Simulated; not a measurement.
# MnO (Fm-3m): the volume at zero pressure

Aim: the volume at which the pressure of MnO (Fm-3m) vanishes.

Method: DFT PBE, scalar-relativistic, plane waves, PAW.

3 further runs of the same task are left out: 3 set aside as unsound or not needed.

**1. The system as given**

Symmetry: Fm-3m, No. 225, cubic system. The conventional cell has a = 4.446 Å, b = 4.446 Å, c = 4.446 Å, α = 90.00°, β = 90.00°, γ = 90.00°. Mn (site symmetry m-3m) is surrounded by 6 O at 2.22 Å. O (site symmetry m-3m) is surrounded by 6 Mn at 2.22 Å.

Structure file:

```
Mn O
1.0
     0.00000    2.22300    2.22300
     2.22300    0.00000    2.22300
     2.22300    2.22300    0.00000
Mn O
1 1
Direct
  0.00000 0.00000 0.00000
  0.50000 0.50000 0.50000
```

Starting moments: Mn 5.00 μB.

**2. First run, at the start cell**

input.yaml

```yaml
crystal:
  lattice:
    - [0.0, 2.223, 2.223]
    - [2.223, 0.0, 2.223]
    - [2.223, 2.223, 0.0]
  atoms:
    - { symbol: Mn, position: [0.0, 0.0, 0.0], spin: 5.0 }
    - { symbol: O, position: [0.5, 0.5, 0.5] }
basis:
  ecutwfc: 420
  ecutrho_ratio: 4
kpoints:
  mp_grid: { grid: [14, 14, 14] }
hamiltonian:
  xc: pbe
scf:
  occupations: { method: gaussian, width: 0.05 }
output:
  forces: true
  stress: true
  eigenvalues: true
  populations: true
magnetization:
  spin_polarized: true
```

Run with:

```
dft run input.yaml --threads 2 --pin off --max-ram 5120MiB --backend cpu --events-out ev --progress --plain --runs-dir out
```

After this run come: Volume adjusted, run 2.

What does the calculation give? Wanted: volume; pressure; conventional cell; gap on the mesh; moments in the spheres.

The runs gave:

| quantity | value |
| --- | --- |
| volume | 10.942 Å³/atom |
| pressure | -0.06 GPa |
| conventional cell | a = 4.440 Å, b = 4.440 Å, c = 4.440 Å, α = 90.00°, β = 90.00°, γ = 90.00° |
| gap on the mesh | none (metal) |
| moments in the spheres | Mn 4.03; O 0.23 μB |

**Reading.** The volume went from 10.99 to 10.94 Å³/atom (-0.4 %), where 0.06 GPa is left. Only the order of the starting moments is followed; others weren't tried in this session.

**Sources of the measured values.**

At room temperature MnO is a largely ionic rock-salt crystal ($Fm\bar{3}m$), in which high-spin $\mathrm{Mn^{2+}}$ and $\mathrm{O^{2-}}$ each have six neighbours of the other kind. Its cubic edge is compiled as $4.4448$ Å at 299 K [2] and $0.4445$ nm [1], and the Mn–O distance as $2.22$ Å [10]. Thermal expansion makes this edge roughly 0.3 % longer than near zero temperature, and zero-point motion adds an expansion of comparable size over a static lattice. The oxide can be deficient in manganese, so the compiled values are not fine tests.

The strength of the ionic bonding shows in a compiled lattice energy of $-39.5$ eV relative to free ions [6]. The formation enthalpy from the elements at 298 K is compiled as $-384.928$ kJ/mol [4] and $-92.07$ kcal/mol [5], which agree to about 0.3 kJ/mol. Compiled elastic constants are, in units of $10^{11}$ dyn/cm², $C_{11}=22.4$, $C_{12}=11.4$ and $C_{44}=7.8$ [3], against $22.3$, $12$ and $7.9$ [6]; $C_{12}$ differs most.

The half-filled $3d$ shell gives a compiled effective paramagnetic moment of $5.95\,\mu_B$ [12], which is not the ordered moment. Antiferromagnetic order sets in at a compiled 117 K [8] or 120 K [9]. According to earlier work quoted in [7], the moments form ferromagnetic sheets parallel to (111), coupled antiferromagnetically, and lie in these sheets along $\langle 11\bar{2}\rangle$. As also reported there from earlier work, this spin structure is incompatible with a purely rhombohedral distortion [7].

The polar lattice modes follow this order. Far-infrared reflectivity from a (100) single-crystal platelet gives three transverse modes at 5 K, the lowest near 264 and the highest near 292 cm⁻¹ [7]. A calculation with disordered moments, or with none, would miss this splitting. In the paramagnetic phase at room temperature the longitudinal mode lies at 556 cm⁻¹; the fits left out a range below it where anharmonic effects are strong [7]. A compiled longitudinal frequency of $14.51$ THz [3] is some 13 % lower, unusual beside infrared results, and doubtful.

The static dielectric constant calculated from the fitted modes is $20.75$ at room temperature and $20.6$ at 5 K, the latter summed over all three modes [7]. The electronic part, $\varepsilon_\infty=4.85$, is an average over 5 to 305 K of fits that scatter between 4.7 and 5.0 without a systematic trend [7]. The square of the compiled refractive index, $2.19$ [13], falls within that scatter.

Commercial MnO has an optical gap of $4.13$ eV by UV-vis spectroscopy [14], somewhat above the roughly 3.6 to 3.8 eV usual for the absorption onset. Electron–hole attraction and lattice vibrations both place an optical gap below the static quasiparticle gap.

For a reference MnO sample, the Mn K edge lies at $6545.7\pm0.5$ eV, read at half the step height of the background function because a broad peak alters the slope at the edge [11].

Sources

[1] a printed reference work, on crystal structures of compound semiconductors and lattice constants
[2] a printed reference work, on lattice parameters of rock-salt type crystals
[3] a printed reference work, on interatomic potentials for metal oxide simulations
[4] a printed reference work, on estimating formation enthalpies of binary complex oxides
[5] a printed reference work, on standard thermochemical properties of inorganic compounds
[6] a printed reference work, on interatomic potentials for ionic metal oxides
[7] "Magnetic-order induced phonon splitting in MnO from far-infrared spectroscopy" (2007, arXiv:0707.0820)
[8] a printed reference work, on antiferromagnetic ordering temperatures of transition metal salts
[9] a printed reference work, on magnetic properties of ferrites and antiferromagnets
[10] a printed reference work, on structure and formation heats of inorganic solids
[11] "Structural and paramagnetic properties of dilute Ga1-xMnxN" (2009, arXiv:0912.4216)
[12] a printed reference work, on antiferromagnetic crystals, Néel temperatures and magnetic moments
[13] a printed reference work, on refractive indices of inorganic crystals for identification
[14] "Efficient Water Splitting Cascade Photoanodes with Ligand‐Engineered MnO Cocatalysts" (2018, doi:10.1002/advs.201800727)

Of two timed runs behind this (PBE single point; inputs of 2 atoms), the shorter took 2.5 s of wall time and the longer 2.8 s, on 2 threads of Intel Xeon 6975P-C (Granite Rapids). The hosts were shared with other jobs. The program was a development build.
